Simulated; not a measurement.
# Which form of GeSe under pressure?

Method: DFT PBE+D3(BJ), scalar-relativistic, plane waves, PAW. All cells share a 420 eV cutoff and Γ-centred k meshes spaced at most about 0.3 Å⁻¹ (2π included). No spin polarisation.

Temperature and zero-point effects are left out. All cells are relaxed at this level.

```
form      space group                       conventional cell  V (Å³/atom)  E over A (meV/atom)
   A    Pnma (No. 62)  a = 10.962 Å, b = 3.877 Å, c = 4.429 Å        23.53                    0
   B  Fm-3m (No. 225)                             a = 5.585 Å        21.78                   22
```

Task: Estimate the pressure at which B overtakes A in enthalpy, neglecting compression.

Result: With H = E + PV and fixed volumes, the enthalpies cross at P = ΔE/(V_A − V) for a denser form of volume V). For B: 0.022 eV / 1.75 Å³ = 0.0126 eV/Å³ = 2.0 GPa. (1 eV/Å³ = 160.2 GPa.) The more open form is usually the softer one, so ΔV shrinks under load and the true crossing tends to lie higher; dense phases that weren't computed may step in before it.

Task: How much more entropy per atom would B need to be favoured over A at 300 K and zero pressure?

Result: ΔS = ΔE/T = 0.022 eV / 300 K, and with k_B = 8.617×10⁻⁵ eV/K that is 0.9 k_B per atom. Vibrational entropies of polymorphs differ by a few tenths of k_B per atom as a rule, so this is out of reach.

Origin: A, reached from a cell as deposited in COD, among other starts; B, reached from a Materials Project cell.

The layered Pnma form is lower in energy by only 22 meV/atom, while rock salt is the denser of the two, so modest compression is enough to reverse their order. The energetic preference reflects the Ge(II) lone pair. Off-centring lets Ge 4p mix into the antibonding Ge 4s–Se 4p states, giving a few short, strong bonds and leaving the lone pair directed into the space between layers. At the inversion-symmetric site of rock salt this on-site s–p mixing is forbidden at the zone centre, and bonding is spread evenly over six neighbours, which packs better but gains less energy.

Layered GeSe is known to persist at room temperature well beyond 2.0 GPa, so the estimate shouldn't be read as an observable transition pressure. Besides kinetic hindrance, the dispersion term may contribute by favouring the denser cell too strongly. Nor does the entropy estimate contradict the cubic phase known at high temperature, where strong anharmonicity and local off-centring probably make the real structure quite unlike the static, ideal cell.
